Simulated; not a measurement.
## Compressing ZnPt$_{3}$: a fit and a missing row

ZnPt$_{3}$, Pm-3m, a = 3.875 Å. The structure is a COD entry; whether it is the stable form wasn't checked. The program: PBEsol, PAW, 420 eV, Γ-centred 12×12×12 mesh on 4 atoms, Gaussian smearing 0.10 eV; no spin polarisation. Symmetry fixes shape and atoms, so the cell is only scaled; pressure is positive in compression.

```tsv
V (Å³/atom)	P (GPa)
13.670	?
14.107	8.12
14.543	0.01
14.979	-6.71
15.415	-12.26
```

Task: Take V0 = 14.543 Å³/atom, count pressures from its P0 = 0.01 GPa, fit the third-order Birch–Murnaghan form to the other rows, and predict the missing pressure.

Result: With the Eulerian strain f = ½[(V0/V)^(2/3) − 1] and y = (P − P0)/[3f(1 + 2f)^(5/2)], the form is the line y = B0 + 1.5 B0 (B0′ − 4) f. Rows (f, y): 0.01025, 250.7; -0.00975, 241.3; -0.01904, 236.7. Means f = -0.006180, y = 242.90; Σ(Δf)² = 0.0004481, ΣΔfΔy = 0.2136; the slope is their ratio. y = 245.8 + 476.7 f GPa, so B0 = 245.8 GPa and B0′ = 4 + 2 × (476.7)/(3 × 245.8) = 5.29. At V = 13.670, f = 0.02107, y = 255.84 and P = 17.94 GPa. The run gave 17.90 GPa, so the fit is 0.04 GPa too high, a small miss on the scale of the series. The form still works here, 33 % of the fitted range beyond its end.

Spin–orbit coupling is left out, which can shift energies with elements as heavy as these.

Wall-clock times with 4 atoms in the input, where recorded: PBEsol single point (7 runs), 9.2 to 11 s each on one thread of Arm Neoverse V2; PBEsol cell relaxation, 86 s on one thread of Arm Neoverse N1. Each time covers all that its run computed. The hosts were shared, so the times are rough. The program was a development build.
